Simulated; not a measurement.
Write the native input for the program that does the following.

| Item | Value |
| --- | --- |
| Task | single point |
| Functional | PBEsol |
| Potentials or basis | built-in PAW |
| Cutoff | 420 eV (not typed: the program's choice for these potentials) |
| k mesh | 7 × 7 × 7 |
| Occupations | fermi-dirac, width 0.05 eV |
| Spin | collinear spin, ferromagnetic start |
| Starting moments | [0.0, 0.0, 0.8] μB |
| Fixed moment | 0.8 μB |

The system is NiI2.

```xyz
3
Lattice="1.9460 1.1235 6.5447 -1.9460 1.1235 6.5447 0.0000 -2.2470 6.5447" Properties=species:S:1:pos:R:3 pbc="T T T"
I     0.0000    0.0000   14.7255
I     0.0000    0.0000    4.9085
Ni    0.0000    0.0000    0.0000
```

One way to write it, as run:

input.yaml

```yaml
crystal:
  lattice:
    - [1.946, 1.1235236238, 6.5446666667]
    - [-1.946, 1.1235236238, 6.5446666667]
    - [0.0, -2.2470472477, 6.5446666667]
  atoms:
    - { symbol: I, position: [0.75, 0.75, 0.75] }
    - { symbol: I, position: [0.25, 0.25, 0.25] }
    - { symbol: Ni, position: [0.0, 0.0, 0.0], spin: 0.8 }
hamiltonian:
  xc: pbesol
  pseudopotentials: { kind: paw }
magnetization:
  spin_polarized: true
  initial_magnetization: 0.8
  spin_locking: { lock_magnetization: hard }
kpoints:
  mp_grid: { grid: [7, 7, 7] }
scf:
  occupations: { method: fermi_dirac, width: 0.05 }
  lower_state_search: "off"
output:
  forces: true
  stress: true
  eigenvalues: true
```

Potentials or basis: built-in PAW.

Run with:

```sh
$ dft run input.yaml --threads 2 --pin off --max-ram 5632MiB --backend cpu --events-out ev --progress --plain --runs-dir out
```

It gave:

The pressure is -5.2 GPa, the largest force is 1.032 eV/Å and the net moment is 0.80 μB per cell. The absolute moment is 0.84 μB per cell. The site moments are I +0.06; Ni +0.63 μB.

Caveat: the total moment is fixed, so each spin has its own Fermi level; the PAW data sets come from PBE, with cores solved anew for the run's functional, which leaves a small shift of forces and pressure; forces of over 1 eV/Å show positions far from the minimum, so gaps and moduli don't describe the material at rest; the thresholds are loose for stress.

Run time: 5.5 s on 2 threads of Intel(R) Xeon(R) 6975P-C (Granite Rapids), with other jobs on the host, peak memory 0.53 GiB.
